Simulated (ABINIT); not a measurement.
Crystal: HgS.

```
Hg S
1.0
     0.00000    2.92585    2.92585
     2.92585    0.00000    2.92585
     2.92585    2.92585    0.00000
Hg S
1 1
Direct
  0.00000 0.00000 0.00000
  0.75000 0.75000 0.75000
```

Measurements of this composition are mostly on another form, of space group No. 152.

| Quantity | Value |
| --- | --- |
| Program | ABINIT 10.8.3 (patched build) |
| Task | relaxation of cell and atoms |
| Functional | PBE |
| Potentials or basis | JTH PAW PBE v2.0 |
| Cutoff | 544 eV |
| k mesh | 6 × 6 × 6 |
| Occupations | fermi-dirac, width 0.05 eV |
| Spin | no spin polarisation |

At the start: pressure 4.5 GPa; volume 25.05 Å³/atom.

Question: Where does the relaxation end?

Answer: Over 5 steps the energy falls by 25.2 meV/atom and the volume is 26.97 Å³/atom (+7.7 %); space group F-43m (No. 216, to 0.05 Å).

Step by step:
| step | energy change (eV) | largest force (eV/Å) | pressure (GPa) | volume (Å³) |
| --- | --- | --- | --- | --- |
| 1 | 0.0000 | 0.0000 | 4.50 | 50.09 |
| 2 | -0.0175 | 0.0000 | 3.55 | 50.79 |
| 3 | -0.0501 | 0.0000 | 0.31 | 53.61 |
| 4 | -0.0504 | 0.0000 | 0.03 | 53.90 |
| 5 | -0.0504 | 0.0000 | 0.00 | 53.93 |

Final structure:
```
CELL_PARAMETERS angstrom
0.00000 2.99875 2.99875
2.99875 0.00000 2.99875
2.99875 2.99875 0.00000
ATOMIC_POSITIONS crystal
Hg 0.00000 0.00000 0.00000
S 0.75000 0.75000 0.75000
```

The PBE cell relaxation behind this (2 atoms in its input) took 1.7 min on one thread of Intel Xeon Platinum 8488C (Sapphire Rapids). Launch command: `abinit run.abi > log 2>&1`. The host was shared with other jobs.
